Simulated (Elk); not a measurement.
TiFe: near-edge spectrum at the Fe L3 edge

```
Ti Fe
1.0
     2.97600    0.00000    0.00000
     0.00000    2.97600    0.00000
     0.00000    0.00000    2.97600
Ti Fe
1 1
Direct
  0.50000 0.50000 0.50000
  0.00000 0.00000 0.00000
```

Atoms are numbered in the order listed.

The conventional cell has a = 2.976 Å, b = 2.976 Å, c = 2.976 Å, α = 90.00°, β = 90.00°, γ = 90.00°. Around Ti (atom 1) lie 8 Fe at 2.58 Å. Fe (atom 2) is surrounded by 8 Ti at 2.58 Å.

The geometry is COD entry 1522778, unchecked; take it as a test cell.

These are results of DFT, PBE, all-electron APW+lo, Dirac cores, scalar-relativistic bands with second-variational spin-orbit coupling in Elk 11.2.3 with local patches, not measurements.

Settings: a Γ-centred 10×10×10 k mesh, Fermi–Dirac smearing of 0.272 eV, R·Kmax = 8 on the mean sphere radius, lmax = 10, spin-polarised from start moments Fe2 up (the moments died away, and the run ended non-magnetic); no run of a second program bears this one out, and levels, gaps and moments can depend on Elk's basis and start; second-variational spin–orbit splittings of p shells run somewhat low.

The Fe 2p shell is put among the bands by a local orbital, and Im ε is summed over dipole transitions between independent particles: no core hole and no many-body shifts, Lorentzian width 0.27 eV, then smoothed by a Gaussian of σ = 0.45 eV. The mean is that of the xx, yy and zz components. Energies count from the threshold (the core level to the lowest empty state), 687 eV on the Kohn–Sham scale; measured edges lie higher. Transitions from the deeper spin–orbit partner start 12.3 eV higher and lie outside the range shown. Heights depend on the basis, and the smearing of the occupations adds weight just under the threshold. Peak positions grow less certain, by 1 to 2 eV, past some 12 eV over an onset, and fine ripples come from the finite k mesh.

(1) Where do the distinct peaks (prominence of 5 units or more within the range shown) of the orientation-averaged spectrum lie (height, with the largest as 100)?

(2) Tabulate the spectrum, scaled to 100 at the maximum of the mean.

Results:

(1) 1.1 eV (100).

(2) 
| E − threshold (eV) | mean |
| --- | --- |
| -1.4 | 8 |
| -0.5 | 20 |
| 0.3 | 65 |
| 1.1 | 100 |
| 1.9 | 64 |
| 2.8 | 44 |
| 3.6 | 26 |
| 4.4 | 13 |
| 5.3 | 10 |
| 6.1 | 9 |
| 6.9 | 7 |
| 7.7 | 5 |
| 8.6 | 7 |
| 9.4 | 12 |
| 10.2 | 14 |
| 11.0 | 15 |

Run time: the Elk run behind this (2 atoms in its input) took 46 min of wall time on one thread (processor not recorded).
